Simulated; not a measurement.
# MoSe$_{2}$ (P-3m1)

The calculation used DFT PBE, scalar-relativistic, plane waves, PAW.

Plane waves to 420 eV, a k mesh through Γ of 12×12×1 on the computed 12-atom cell and Gaussian smearing (0.02 eV); no spin polarisation.

The structure is relaxed at this level of theory with its symmetry kept. This form isn't the usual stable structure of the compound.

```
Mo Se
1.0
     3.32089    0.00000    0.00000
    -1.66045    2.87598    0.00000
     0.00000    0.00000   38.76638
Mo Se
4 8
Direct
  0.66667 0.33333 0.90272
  0.66667 0.33333 0.29226
  0.33333 0.66667 0.70774
  0.33333 0.66667 0.09728
  0.33333 0.66667 0.94577
  0.33333 0.66667 0.33530
  0.66667 0.33333 0.75080
  0.66667 0.33333 0.14033
  0.33333 0.66667 0.85967
  0.33333 0.66667 0.24920
  0.66667 0.33333 0.66470
  0.66667 0.33333 0.05423
```

Formation energy from the elements' standard states (uncorrected)?

-0.683 eV/atom.

Kohn–Sham band gap?

1.43 eV, direct at K.

Löwdin character of the top 1 eV of the valence band?

Mo 4d 59 %, Se 4p 37 %.

Löwdin character of the lowest 1 eV of the conduction band?

Mo 4d 65 %, Se 4p 30 %.

Electron masses at the edge by Cartesian direction of the standard setting (m_e; degenerate bands sorted by energy; no spin-orbit coupling)?

x: 0.77, 0.52, 0.48, 0.45; y: 0.77, 0.52, 0.48, 0.45; z: over 30, over 30, over 30, over 30.

Hole masses at the edge by Cartesian direction of the standard setting (m_e; degenerate bands sorted by energy; no spin-orbit coupling)?

x: 0.63, 0.63, 0.63; y: 0.63, 0.63, 0.63; z: over 30, over 30, over 30.

Each cell of MoSe2 holds layers, and where no dispersion correction was added their binding is poorly described.

A ferromagnetic start lost its moments in a first run, so spin was left out; other magnetic orders weren't tried.

Cost: 3 runs of about 11 core-minutes in all, on Intel Xeon Processor @ 2.70GHz (shared hosts).